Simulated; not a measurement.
Runs of the program on GaAs. The structure is hexagonal, space group P6_3mc (No. 186). The conventional cell has a = 3.994 Å, b = 3.994 Å, c = 6.586 Å, α = 90.00°, β = 90.00°, γ = 120.00°. As (site symmetry 3m) is surrounded by 4 Ga at 2.45 to 2.46 Å. Ga (site symmetry 3m) is surrounded by 4 As at 2.45 to 2.46 Å. Measurements of this composition are mostly on another form, of space group No. 216.

```tsv
task	level	potentials or basis	spin	fixed moment (μB)	cell	cutoff (eV)	smearing	scf algorithm	kpoints mp grid shift	basis error allowed	other keys	gap on the mesh (eV)	pressure (GPa)	moment (μB)	relaxed volume (Å³/atom)	largest force (eV/Å)
relaxation of cell and atoms	PBEsol+D3(BJ)+ATM	all-electron LAPW, scalar-relativistic	collinear, antiferromagnetic start	-	relaxed from: atoms moved at random	-	fermi-dirac 0.05 eV	density_mixing	[0.5, 0.5, 0.5]	0.0005 eV/atom	scf.algorithm = density_mixing; …	1.12	0.0	0.00	22.05	-
band structure	BLYP	all-electron PAW datasets made for the crystal	collinear, ferromagnetic start	1.0	atoms moved at random, drawn with an rms of 0.15 Å	360	fermi-dirac 0.15 eV	-	-	-	-	-	10.1	-	-	2.28
density of states	PBEsol	all-electron PAW datasets made for the crystal	collinear, antiferromagnetic start	-	atoms moved at random, drawn with an rms of 0.1 Å	340	fermi-dirac 0.1 eV	-	-	-	-	0.21	0.1	0.00	-	1.46
relaxation of cell and atoms	r2SCAN-PBE	all-electron LAPW, scalar-relativistic	collinear, antiferromagnetic start	-	relaxed	-	methfessel-paxton 0.05 eV	-	-	0.0005 eV/atom	-	(a)	0.0	0.00	22.27	-
```

Alike in all rows: k mesh 8 × 8 × 4.

Q: Fill in the values left out.

A: (a) 1.56.

Caveats: the starting moments weren't kept (some runs); the total moment is fixed, so each spin has its own Fermi level (some runs); the program warned that the printed levels may be off, so bands, gaps and densities of states are rough (some runs).

A k mesh can miss the band edges, and the runs leave out spin-orbit coupling on As, Ga.

The runs don't all hold the same shells in valence.

Runs at the PBE level aren't shown here.

Cost: 4 timed runs behind this (inputs of 4 atoms) took 3.2 to 16 min of wall time each, on 2 threads of Intel Xeon 6975P-C (Granite Rapids) or Intel Xeon Platinum 8488C (Sapphire Rapids). Among them: BLYP band structure, 3.4 min; r2SCAN-PBE cell relaxation, 4.5 min. Launch command of the longest: `dft run input.yaml --threads 2 --pin off --max-ram 5120MiB --backend cpu --events-out ev --progress --plain --runs-dir out`. The times give a sense of scale, and aren't a controlled comparison. The hosts were shared, and the program was a development build.
